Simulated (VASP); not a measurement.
Input of a VASP 6.6.1 run:

INCAR

```
SYSTEM = MgSe
ALGO = Fast ; EDIFF = 1E-6
ENCUT = 520 ; GGA = PE
ISIF = 2 ; ISMEAR = 0
LASPH = .True. ; LCHARG = .False.
LREAL = .False. ; LWAVE = .False.
NBANDS = 11 ; NELM = 100
PREC = Accurate ; SIGMA = 0.02
```

Contents of KPOINTS:

```
k-points
0
Gamma
  8 8 8
  0 0 0
```

POSCAR

```
MgSe
1.0
    0.0000000000      2.9974986268      2.9974986268
    2.9974986268      0.0000000000      2.9974986268
    2.9974986268      2.9974986268      0.0000000000
Mg Se
1 1
Direct
    0.0000000000      0.0000000000      0.0000000000
    0.2500000000      0.2500000000      0.2500000000
```

Potentials or basis: VASP PAW PBE potentials, release 64 (Mg, Se).

The run is started by

```sh
$ cat potpaw_PBE.64/Mg/POTCAR potpaw_PBE.64/Se/POTCAR > POTCAR
$ mpirun -np 1 vasp_std > vasp.out
```

(1) What does it give for the band gap on the k mesh?

(2) Estimate the pressure.

Results:

(1) 2.54 eV, direct.

(2) 0.0 GPa.

Cost: the PBE single point behind this (2 atoms in its input) took 7.2 s on one MPI rank of Intel Xeon 6975P-C (Granite Rapids). The host was shared with other jobs.
